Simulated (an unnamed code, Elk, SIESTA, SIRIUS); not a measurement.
# SnTe: programs and potentials compared

```xyz
2
Lattice="0.0000 3.6111 3.6111 3.6111 0.0000 3.6111 3.6111 3.6111 0.0000" Properties=species:S:1:pos:R:3 pbc="T T T"
Te    1.8056    1.8056    1.8056
Sn    0.0000    0.0000    0.0000
```

Measurements of this composition are mostly on another form, of space group No. 225.

Alike in all runs: task equation of state; functional PBEsol; k mesh 7 × 7 × 7; occupations fermi-dirac, width 0.05 eV; no spin polarisation; no spin-orbit coupling.

| program and potentials | plane-wave cutoff (eV) | notes | equilibrium volume (Å³/atom) | bulk modulus (GPa) |
| --- | --- | --- | --- | --- |
| SIESTA, files PseudoDojo sr-pbesol-0.4.1-standard, DZP (energy shift 0.003 Ry; two zetas on semicore shells) | - | atomic basis | 45.42 | 26.6 |
| Elk, all-electron APW+lo, large basis | - | - | 44.45 | 26.6 |
| unnamed code, all-electron LAPW, scalar-relativistic | - | - | 44.44 | 26.5 |
| SIRIUS, all-electron FP-LAPW, apw+lo standard | - | - | 44.45 | 27.2 |

The equilibrium volume spans 44.44 (unnamed code, all-electron LAPW, scalar-relativistic) to 45.42 Å³/atom (SIESTA, files PseudoDojo sr-pbesol-0.4.1-standard, DZP (energy shift 0.003 Ry; two zetas on semicore shells)), with all-electron results at 44.44 to 44.45. The bulk modulus spans 26.5 (unnamed code, all-electron LAPW, scalar-relativistic) to 27.2 GPa (SIRIUS, all-electron FP-LAPW, apw+lo standard), with all-electron results at 26.5 to 27.2. Rows in atomic bases carry the error of their basis and grid, which can be large.

The functional is the same throughout but for its coding, so the spread measures potentials, basis and numerics; runs on potential files found faulty are left out.

Wall-clock times with 2 atoms in the input: PBEsol equation of state in the unnamed code, 72 s on one thread. The times give a sense of scale. The hosts were shared, so the times are rough. The unnamed code was a development build.
